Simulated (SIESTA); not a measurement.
Runs of SIESTA 5.4.2 on TePd. The structure is hexagonal, space group P6_3/mmc (No. 194). The conventional cell has a = 4.152 Å, b = 4.152 Å, c = 5.672 Å, α = 90.00°, β = 90.00°, γ = 120.00°. Te (site symmetry -6m2) is surrounded by 6 Pd at 2.79 Å. Pd (site symmetry -3m) has 6 Te at 2.79 Å and 2 Pd at 2.84 Å as nearest neighbours. 

| potentials or basis | gap on the mesh (eV) | pressure (GPa) |
| --- | --- | --- |
| PseudoDojo 0.4 standard (PBEsol files), TZDP (energy shift 0.003 Ry; two zetas on semicore shells) | none | 1.6 |
| PseudoDojo 0.4 standard (PBEsol files), DZ (energy shift 0.003 Ry; two zetas on semicore shells) | none | (a) |
| PseudoDojo 0.4 standard (PBEsol files), SZP (energy shift 0.003 Ry) | none | 1.8 |
| PseudoDojo 0.4 standard (PBEsol files), SZ (energy shift 0.003 Ry) | none | (b) |
| PseudoDojo 0.4 standard (PBEsol files), DZP (energy shift 0.003 Ry; two zetas on semicore shells) | none | 1.7 |
| PseudoDojo 0.4 standard (PBEsol files), TZP (energy shift 0.003 Ry; two zetas on semicore shells) | none | 1.4 |

Alike in all rows: task band structure; level PBEsol; no spin polarisation; cell as given; k mesh 7 × 7 × 5; smearing fermi-dirac 0.05 eV; grid cutoff 800 Ry; energy shift 0.003 Ry.

**Question.** Estimate the missing entries.

**Answer.** (a) -0.8; (b) 8.6.

Caveats: spin-orbit coupling is left out, which moves the levels of the heavy elements; the basis of atomic orbitals isn't converged, which shifts pressures, moduli and gaps; the basis has no polarisation orbitals (some runs).

A k mesh can miss the band edges, and the runs leave out spin-orbit coupling on Pd, Te.

A gap of «none» marks a metal or a gap under the smearing width.

Time and hardware: 6 timed runs behind this (PBEsol band structure; inputs of 4 atoms) took 21 s to 2.7 min of wall time each (median 66 s), on one thread of Arm Neoverse V2. Launch command of the longest: `siesta < TePd.fdf > TePd.out 2>&1`. The hosts were shared with other jobs.
